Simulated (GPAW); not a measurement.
ZrN:

```
Zr N
1.0
     0.00000    2.30000    2.30000
     2.30000    0.00000    2.30000
     2.30000    2.30000    0.00000
Zr N
1 1
Cartesian
  2.3000 2.3000 2.3000
  0.0000 0.0000 0.0000
```

| Item | Value |
| --- | --- |
| Program | GPAW 26.7.0 |
| Task | relaxation of cell and atoms |
| Functional | LDA |
| Potentials or basis | the program's PAW data sets (release 1.2.1) made for this functional |
| Cutoff | 800 eV |
| Basis | pw |
| k mesh | 10 × 10 × 10 |
| Occupations | fermi-dirac, width 0.05 eV |
| Spin | no spin polarisation |

At the start: pressure -15.1 GPa; volume 12.17 Å³/atom.

How do energy, volume and symmetry change on relaxing?

Over 9 steps the energy falls by 32.5 meV/atom and the volume is 11.45 Å³/atom (-5.9 %); space group Fm-3m (No. 225, to 0.05 Å).

Step by step:
```csv
step,energy change (eV),largest force (eV/Å),pressure (GPa),volume (Å³)
1,0.0000,0.0000,-15.05,24.33
2,-0.0325,0.0000,-11.15,23.92
3,-0.0627,0.0000,-3.66,23.22
4,-0.0547,0.0000,6.07,22.45
5,-0.0561,0.0000,5.58,22.49
6,-0.0586,0.0000,4.64,22.56
7,-0.0613,0.0000,3.34,22.66
8,-0.0637,0.0000,1.81,22.77
9,-0.0649,0.0000,0.17,22.90
```

Final structure:
```cif
data_structure
_symmetry_space_group_name_H-M 'P 1'
_symmetry_Int_Tables_number 1
_cell_length_a 3.1876
_cell_length_b 3.1876
_cell_length_c 3.1876
_cell_angle_alpha 60.000
_cell_angle_beta 60.000
_cell_angle_gamma 60.000
_cell_volume 22.90
loop_
_atom_site_label
_atom_site_type_symbol
_atom_site_fract_x
_atom_site_fract_y
_atom_site_fract_z
_atom_site_occupancy
Zr1 Zr 0.50000 0.50000 0.50000 1
N1 N 0.00000 0.00000 0.00000 1
```

Caveat: the real-space grid changes only in steps as the cell moves.

The LDA cell relaxation behind this (2 atoms in its input) took 3 min of wall time on one thread of Arm Neoverse V1. The host was shared, so the time is rough.
